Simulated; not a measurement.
**Which functional gave which column?**

TlCl in space group Pm-3m was relaxed by PAW and its Kohn-Sham band edges (generalised Kohn-Sham for r²SCAN; the gap between refined extrema, the direct gap on the fine mesh) computed by all-electron LAPW, scalar-relativistic, once under each of LDA, PBEsol, r²SCAN.

```tsv
quantity	A	B	C
volume (Å³/atom)	28.25	25.20	26.78
cell	a = 3.837 Å	a = 3.694 Å	a = 3.769 Å
gap	2.51 eV	1.57 eV	1.79 eV
least direct gap	2.51 eV	1.57 eV	1.79 eV
electron conductivity mass	0.249 mₑ	0.185 mₑ	0.208 mₑ
ε∞ without local fields (PAW)	5.23	7.08	6.47
```

Question: Which column belongs to which functional?

Answer: A is r²SCAN, B is LDA, C is PBEsol. The volumes rise from LDA over PBEsol to r²SCAN here. LDA's overbinding makes it the smallest as a rule; the order of the other two is common but has exceptions.

Settings: (A) k mesh 6×6×6, fixed occupations, basis error target 1 meV/atom. (B) k mesh 6×6×6, fixed occupations, basis error target 1 meV/atom. (C) k mesh 6×6×6, fixed occupations, basis error target 1 meV/atom.

Known limits: no spin-orbit coupling on heavy atoms; two errors of opposite sign act on the gap: semilocal levels put it low, and leaving out spin-orbit coupling puts it high by tenths of an eV.

Cost: 9 timed runs behind this (inputs of 2 atoms) needed 6.9 to 73 s of wall time each (median 31 s), on one thread of various Arm Neoverse and Intel Xeon processors. Among them: PBEsol band structure (2 runs), 16 to 37 s each; LDA band structure (2 runs), 31 to 73 s each. This isn't a like-for-like benchmark. The hosts were shared, so the times are rough. The program was a development build.
